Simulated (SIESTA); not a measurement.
Crystal: ZnPt.

```
CELL_PARAMETERS angstrom
2.86400 0.00000 0.00000
0.00000 2.86400 0.00000
0.00000 0.00000 3.51000
ATOMIC_POSITIONS crystal
Pt 0.00000 0.00000 0.00000
Zn 0.50000 0.50000 0.50000
```

* Program: SIESTA 5.4.2
* Task: single point
* Functional: PBE
* Potentials or basis: PseudoDojo 0.4 standard (PBE files)
* Basis: DZP (energy shift 0.002 Ry)
* Grid cutoff: 800 Ry
* Energy shift: 0.002 Ry
* k mesh: 9 × 9 × 8
* Occupations: fermi-dirac, width 0.05 eV
* Spin: no spin polarisation

On this cell: pressure 3.5 GPa; largest force under 0.003 eV/Å; band gap on the k mesh none (metal or under the smearing width).

The same run follows on a disturbed copy (atoms moved at random, drawn with an rms of 0.05 Å):

```
Pt Zn
1.0
     2.86400    0.00000    0.00000
     0.00000    2.86400    0.00000
     0.00000    0.00000    3.51000
Pt Zn
1 1
Cartesian
  -0.0477 0.0215 -0.0222
  1.3796 1.3924 1.7483
```

Question: What does the disturbed cell give?

Answer: The energy (extrapolated to zero smearing) moves by +4.9 meV/atom; pressure 3.6 GPa; largest force 0.337 eV/Å; band gap on the k mesh none (metal or under the smearing width).

Forces in eV/Å, atoms in the order of the input:
```
Pt  -0.025 -0.303  0.145
Zn   0.026  0.303 -0.145
```

Stress tensor (GPa, compression positive):
```
 4.70  0.02 -0.02
 0.02  4.48 -0.14
-0.02 -0.14  1.70
```

Caveats: semicore shells carry a single zeta, which can move pressures by several GPa and volumes by a few percent; the valence orbitals were made in a potential fitted to the semicore shell under them, which widens gaps by tenths of an eV or more; the basis of atomic orbitals isn't converged, which shifts pressures, moduli and gaps.

Run times: of two timed runs behind this (PBE single point; inputs of 2 atoms), the shorter needed 42 s of wall time and the longer 47 s, on one thread of Arm Neoverse V1. Launch command of the longer: `siesta < ZnPt.fdf > ZnPt.out 2>&1`. The hosts were shared with other jobs, which can slow a run.
